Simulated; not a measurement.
# Sc2Al under changes of volume

One of the cells (21.288 Å³/atom); the others are scaled copies at fixed shape and fractional positions:

```
CELL_PARAMETERS angstrom
4.89261 0.00000 0.00000
-2.44631 4.23713 0.00000
0.00000 0.00000 6.16142
ATOMIC_POSITIONS crystal
Sc 0.66667 0.33333 0.25000
Sc 0.33333 0.66667 0.75000
Sc 0.00000 0.00000 0.50000
Sc 0.00000 0.00000 0.00000
Al 0.66667 0.33333 0.75000
Al 0.33333 0.66667 0.25000
```

The cell comes from a database or a generator and needn't be the stable form of this composition.

| Item | Value |
| --- | --- |
| Program | unnamed code |
| Functional | PBE |
| Potentials or basis | built-in PAW |
| Cutoff | 420 eV (not typed: the program's choice for these potentials) |
| k mesh | 6 × 6 × 5 |
| Occupations | fermi-dirac, width 0.05 eV |
| Spin | no spin polarisation |

```tsv
volume (Å³/atom)	energy over the lowest point (meV/atom)	pressure (GPa)
20.011	?	?
20.437	9.08	3.3
20.863	2.46	1.7
21.288	0.00	0.2
21.714	1.33	-1.2
22.140	6.12	-2.4
22.566	14.05	-3.5
```

Question: What does the run at 20.011 Å³/atom give?

Answer: Energy over the lowest point 20.28 meV/atom; pressure 5.1 GPa.

Worked out: A Birch-Murnaghan fit of order 3 (a polynomial in V^(-2/3)) to the other rows has its minimum at 21.35 Å³/atom with B0 = V·E''(V) = 71 GPa and B' = 3.7 at fixed shape and positions, which overstates the stiffness. It gives 20.29 meV/atom at 20.011 Å³/atom, against the run's 20.28, and -dE/dV = 5.1 GPa, against 5.1.

Energies are extrapolated to zero smearing.

Timing: 7 timed runs behind this (PBE single point; inputs of 6 atoms) took 1.4 to 1.8 s of wall time each (median 1.6 s), on 2 threads of Intel Xeon Platinum 8581C (Emerald Rapids). Launch command: `dft run input.yaml --threads 2 --pin off --max-ram 5120MiB --backend cpu --events-out ev --progress --plain --runs-dir out`. The hosts were shared, so the times are rough. The program was a development build.
